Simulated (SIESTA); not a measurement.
# Nb3AlC2 (P6_3/mmc) in SIESTA: reference runs, part 2 of 2

SIESTA 5.4.2. Earlier steps stand in the parts before.

## Step 3: Single point, PBEsol (atoms moved at random, drawn with an rms of 0.05 Å)

File Nb3AlC2.fdf:

```
SystemName                      Nb3AlC2
SystemLabel                     Nb3AlC2
NumberOfSpecies                 3
NumberOfAtoms                   12
%block ChemicalSpeciesLabel
  1  41 Nb
  2  13 Al
  3   6 C
%endblock ChemicalSpeciesLabel

LatticeConstant                 1.0 Ang
%block LatticeVectors
     3.1333116427     0.0000000000     0.0000000000
    -1.5666558213     2.7135274805     0.0000000000
     0.0000000000     0.0000000000    19.2015882500
%endblock LatticeVectors
AtomicCoordinatesFormat         Fractional
%block AtomicCoordinatesAndAtomicSpecies
     0.0116830000     0.0124090000     0.0026430000  1  Nb
     0.0040630000    -0.0045920000     0.5018380000  1  Nb
     0.6813390000     0.3422670000     0.1328640000  1  Nb
     0.3523540000     0.6754450000     0.6345100000  1  Nb
     0.3421340000     0.6699290000     0.8654950000  1  Nb
     0.6619040000     0.3298350000     0.3647190000  1  Nb
     0.0014150000     0.0139450000     0.2481800000  2  Al
    -0.0184440000    -0.0277160000     0.7514490000  2  Al
     0.6777020000     0.3412220000     0.5685890000  3  C
     0.3326320000     0.6711760000     0.0690430000  3  C
     0.6787910000     0.3337980000     0.9298980000  3  C
     0.3361850000     0.6593680000     0.4295220000  3  C
%endblock AtomicCoordinatesAndAtomicSpecies

%block kgrid.MonkhorstPack
   10   0   0  0.0
    0  10   0  0.0
    0   0   2  0.0
%endblock kgrid.MonkhorstPack
XC.Functional                   GGA
XC.Authors                      PBEsol
PAO.BasisSize                   DZP
PAO.EnergyShift                 0.003 Ry
Mesh.Cutoff                     800 Ry
OccupationFunction              FD
ElectronicTemperature           0.05 eV
MaxSCFIterations                120
SCF.MustConverge                false
SCF.Mixer.Method                Pulay
SCF.Mixer.Weight                0.25
SCF.Mixer.History               8
SCF.DM.Tolerance                5.0e-05
SCF.H.Tolerance                 1.0e-03 eV
WriteForces                     true
Charge.Mulliken                 end
%block PAO.Basis
  Nb 5
  n=4 0 2
    3.366 0.000
  n=5 0 2
    9.113 0.000
  n=4 1 2
    3.905 0.000
  n=5 1 1
    9.113
  n=4 2 2
    7.312 0.000
%endblock PAO.Basis
```

Potentials or basis: PseudoDojo 0.4 standard (PBEsol files), DZP (energy shift 0.003 Ry; two zetas on semicore shells).

Command:

```console
$ siesta Nb3AlC2.fdf > Nb3AlC2.out 2>&1
```

Nb3AlC2.out:

```text
Version         : 5.4.2

[... 6 lines left out ...]
 NOTE: Please see the manual for full details and compatibility measures.

reinit: Reading from file Nb3AlC2.fdf

reinit: -----------------------------------------------------------------------
reinit: System Name: Nb3AlC2
reinit: -----------------------------------------------------------------------
reinit: System Label: Nb3AlC2
reinit: -----------------------------------------------------------------------

initatom: Reading input for the pseudopotentials and atomic orbitals ----------
Species number:   1 Atomic number:   41 Label: Nb
Species number:   2 Atomic number:   13 Label: Al
Species number:   3 Atomic number:    6 Label: C

Ground state valence configuration (from tables):   5s01  5p00  4d04  4f00
Ground state valence configuration (from tables):   3s02  3p01  3d00  4f00
Ground state valence configuration (from tables):   2s02  2p02  3d00  4f00

---- Processing specs for species: Nb
Reading pseudopotential information in PSML from:
  Nb.psml
PSML file version: 1.1
Using libxc ids:  116 133
GGA--PBEsol XC_GGA_X_PBE_SOL--XC_GGA_C_PBE_SOL ps
[... 910 lines left out ...]
Species: Al
Atom  Qatom  Qorb
               3s      3s      3py     3pz     3px     3py     3pz     3px
               3Pdxy   3Pdyz   3Pdz2   3Pdxz   3Pdx2-y2
   7  2.949   0.946   0.225  -0.210   0.140  -0.214   0.481   0.475   0.492
              0.144   0.095   0.140   0.090   0.146
   8  2.952   0.945   0.226  -0.202   0.130  -0.219   0.468   0.481   0.505
              0.143   0.102   0.142   0.086   0.147

Species: C
Atom  Qatom  Qorb
               2s      2s      2py     2pz     2px     2py     2pz     2px
               3Pdxy   3Pdyz   3Pdz2   3Pdxz   3Pdx2-y2
   9  4.892   2.138  -0.344   0.618   0.634   0.639   0.354   0.347   0.331
              0.036   0.026   0.051   0.027   0.036
  10  4.885   2.130  -0.340   0.586   0.618   0.594   0.380   0.362   0.372
              0.038   0.027   0.053   0.028   0.038
  11  4.887   2.115  -0.330   0.710   0.696   0.695   0.267   0.289   0.282
              0.033   0.026   0.047   0.025   0.033
  12  4.890   2.120  -0.334   0.701   0.688   0.698   0.277   0.298   0.279
              0.033   0.026   0.047   0.025   0.033

mulliken: Qtot =      100.000

Mulliken Atomic Populations:
Atom #   charge [q] valence [e]  Species
     1     0.852491   12.147509  Nb
     2     0.870411   12.129589  Nb
     3     0.436680   12.563320  Nb
     4     0.422588   12.577412  Nb
     5     0.445756   12.554244  Nb
     6     0.427180   12.572820  Nb
     7     0.051255    2.948745  Al
     8     0.048168    2.951832  Al
     9    -0.892096    4.892096  C
    10    -0.884883    4.884883  C
    11    -0.887340    4.887340  C
    12    -0.890209    4.890209  C
 Total     0.000000

Job completed
```

It took 13 min on 1 thread of Arm Neoverse V2, shared host; peak memory 1.3 GiB.

Results:

- Free energy: -10948.1202 eV
- Pressure: -4.8 GPa
- Largest force: 1.321 eV/Å
- Band gap on the k mesh: none (metal or under the smearing width)

Forces on the atoms (eV/Å):
```
Nb  -0.067 -0.291 -1.287
Nb   0.031  0.196 -0.983
Nb  -0.382 -0.098 -0.033
Nb  -0.238 -0.130 -0.431
Nb   0.011 -0.143  0.755
Nb   0.169  0.010  0.549
Al   0.080 -0.093  0.171
Al   0.162  0.238 -0.264
C    0.105 -0.306  0.622
C    0.532  0.240  0.351
C   -0.233  0.195  0.310
C   -0.169  0.182  0.238
```

Stress tensor (GPa, compression positive):
```
-4.55 -0.09 -0.16
-0.09 -4.96 -0.35
-0.16 -0.35 -4.83
```

Caveat: the basis of atomic orbitals isn't converged, which shifts pressures, moduli and gaps.
